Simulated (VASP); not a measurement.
Write the native input for VASP 6.6.1 that does the following.

| Quantity | Value |
| --- | --- |
| Task | single point |
| Functional | PBE |
| Potentials or basis | VASP PAW PBE potentials, release 64 (Be, Co) |
| Cutoff | 520 eV |
| k mesh | 7 × 9 × 7 |
| Occupations | fermi-dirac, width 0.1 eV |
| Spin | collinear spin, typed start |
| Starting moments | [0.0, 0.0, 3.0, 3.0] μB |
| Dipole correction | no |
| Further INCAR settings | ALGO = Normal; EDIFF = 1e-06; NBANDS = 23 |

The structure of BeCo lies in POSCAR:

```
BeCo
1.0
   -2.6060000000      0.0000000000     -2.6060000000
    0.0000000000     -2.6060000000      0.0000000000
   -2.6060000000      0.0000000000      2.6060000000
Be Co
2 2
Direct
    0.0000000000      0.0000000000      0.0000000000
    0.5000000000      0.0000000000      0.5000000000
    0.0000000000      0.5000000000      0.5000000000
    0.5000000000      0.5000000000      0.0000000000
```

The input as run:

INCAR

```
PREC = Accurate
ENCUT = 520
EDIFF = 1E-6
ISMEAR = -1
SIGMA = 0.1
LREAL = False
LASPH = True
NELM = 150
ALGO = Normal
ISIF = 2
LWAVE = False
LCHARG = False
ISPIN = 2
MAGMOM = 0 0 3 3
LORBIT = 11
LMAXMIX = 4
GGA = PE
NBANDS = 23
```

KPOINTS

```
regular mesh
0
Gamma
  7 9 7
```

Potentials or basis: VASP PAW PBE potentials, release 64 (Be, Co).

Command:

```sh
$ cat potpaw_PBE.64/Be/POTCAR potpaw_PBE.64/Co/POTCAR > POTCAR
$ mpirun -np 1 vasp_std > vasp.out
```

Results of the run:

The pressure is -2.8 GPa and the band gap on the k mesh is none (metal or under the smearing width). The net moment is 0.67 μB per cell. The site moments are Be -0.02; Co +0.36 μB and the valence electrons inside the program's atomic spheres are Be 1.17; Co 8.45.

Wall time 32 s on 1 thread of Intel(R) Xeon(R) 6975P-C (Granite Rapids), with other jobs on the host, peak memory 0.18 GiB.
